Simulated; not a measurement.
Runs of the program on LaSi3Ir. It takes space group I4mm (No. 107, tetragonal). Conventional cell: a = 4.278 Å, b = 4.278 Å, c = 9.830 Å, α = 90.00°, β = 90.00°, γ = 90.00°. Ir (site symmetry 4mm) has 5 Si at 2.38 to 2.40 Å as nearest neighbours. La (site symmetry 4mm) is surrounded by 12 Si at 3.15 to 3.34 Å and 5 Ir at 3.39 Å. Around Si (site symmetry 4mm) lie 1 Ir at 2.40 Å and 4 Si at 2.60 Å. Around Si (site symmetry 2mm) lie 2 Ir at 2.38 Å and 2 Si at 2.60 Å.

| level | U | hubbard projectors | double counting | gap on the mesh (eV) | pressure (GPa) | relaxed volume (Å³/atom) | largest force (eV/Å) |
| --- | --- | --- | --- | --- | --- | --- | --- |
| PBEsol+U | Ir d U = 4 eV, La f U = 4 eV | ortho-atomic (the default) | fll (the default) | none | 0.0 | (b) | 0.01 |
| PBEsol+U | Ir d U = 8 eV, La f U = 8 eV | ortho-atomic (the default) | fll (the default) | none | 0.0 | 17.92 | - |
| PBEsol+U | Ir d U = 3 eV, La f U = 3 eV | ortho-atomic (the default) | fll (the default) | none | 0.0 | (a) | 0.01 |
| PBEsol+U | Ir d U = 1 eV, La f U = 1 eV | ortho-atomic (the default) | fll (the default) | none | 0.0 | 17.78 | - |
| PBEsol | - | - | - | none | 0.0 | 17.77 | - |
| PBEsol+U | Ir d U = 2 eV, La f U = 2 eV | ortho-atomic (the default) | fll (the default) | none | 0.0 | 17.80 | - |
| PBEsol+U | Ir d U = 5 eV, La f U = 5 eV | ortho-atomic (the default) | fll (the default) | none | 0.0 | 17.86 | 0.01 |
| PBEsol+U | Ir d U = 6 eV, La f U = 6 eV | ortho-atomic (the default) | fll (the default) | none | 0.0 | 17.88 | 0.01 |

Alike in all rows: task relaxation of cell and atoms; potentials or basis built-in PAW; no spin polarisation; cell relaxed; k mesh 9 × 9 × 9; cutoff (eV) 420; smearing fermi-dirac 0.05 eV.

**Question.** Fill in the values left out.

**Answer.** (a) 17.82; (b) 17.84.

Caveats: the plane-wave basis is chosen anew once the cell has moved, so the energies of steps on either side of that aren't comparable; the PAW data sets come from PBE, with cores solved anew for the run's functional, which leaves a small shift of forces and pressure; the magnetic or orbital state may not be the lowest (some runs); U without spin polarisation on a metal has little footing (some runs); the U is typed as a test and isn't derived for this compound (some runs).

A k mesh can miss the band edges, and the runs leave out spin-orbit coupling on Ir, La.

A gap of «none» marks a metal or a gap under the smearing width.

Wall times with 5 atoms in the input: PBEsol cell relaxation, 75 s; PBEsol+U cell relaxation (7 runs), 75 s to 1.7 min each. They ran on 2 threads of Arm Neoverse V1. Launch command: `dft run input.yaml --threads 2 --pin off --max-ram 5632MiB --backend cpu --events-out ev --progress --plain --runs-dir out`. The times give a sense of scale, and aren't a controlled comparison. The hosts were shared, so the times are rough. The program was a development build.
